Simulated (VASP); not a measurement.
CaAlSiH:

```
Ca Si Al H
1.0
     4.14328    0.00000    0.00000
    -2.07164    3.58819    0.00000
     0.00000    0.00000    4.69823
Ca Si Al H
1 1 1 1
Direct
  0.00000 0.00000 0.99992
  0.33333 0.66667 0.56589
  0.66667 0.33333 0.45711
  0.66667 0.33333 0.08378
```

The cell comes from a database or a generator and needn't be the stable form of this composition.

| Property | Result |
| --- | --- |
| Program | VASP 6.6.1 |
| Task | single point |
| Functional | PBE |
| Potentials or basis | VASP PAW PBE potentials, release 64 (Ca_sv, Si, Al, H_s) |
| Cutoff | 900 eV |
| k mesh | 8 × 8 × 6 |
| Occupations | gaussian, width 0.02 eV |
| Spin | no spin polarisation |

On this cell: pressure 0.1 GPa; largest force 0.006 eV/Å; band gap on the k mesh 0.37 eV, indirect (least direct gap 1.24 eV).

The same run follows on a disturbed copy (grid = ENCUT=900 k=8x8x6 ISMEAR=0 SIGMA=0.02 PREC=Accurate EDIFF=1e-08 LREAL=False ADDGRID=False LASPH=True; atoms moved at random, drawn with an rms of 0.1 Å):

```
Ca Si Al H
1.0
     4.14328    0.00000    0.00000
    -2.07164    3.58819    0.00000
     0.00000    0.00000    4.69823
Ca Si Al H
1 1 1 1
Direct
  0.01043 0.00819 0.00981
  0.29860 0.62691 0.57633
  0.69515 0.33441 0.46852
  0.64975 0.33320 0.10050
```

Task: What does the disturbed cell give?

Result: The energy moves by +77.6 meV/atom; pressure 1.7 GPa; largest force 2.764 eV/Å; band gap on the k mesh 0.33 eV, indirect (least direct gap 0.94 eV).

Forces in eV/Å, atoms in the order of the input:
```
Ca   0.006 -0.223  0.037
Si   2.184  1.677  0.243
Al  -2.339 -1.374 -0.194
H    0.148 -0.079 -0.085
```

Stress tensor (GPa, compression positive):
```
 5.16  3.30  1.72
 3.30 -0.76  1.11
 1.72  1.11  0.76
```

A k mesh can miss the band edges.

Time and hardware: of two timed runs behind this (PBE single point; inputs of 4 atoms), the shorter took 74 s of wall time and the longer 4.7 min, on one MPI rank of Intel Xeon 6975P-C (Granite Rapids). Launch command: `mpirun -np 1 vasp_std > vasp.out`. The hosts were shared with other jobs, which can slow a run.
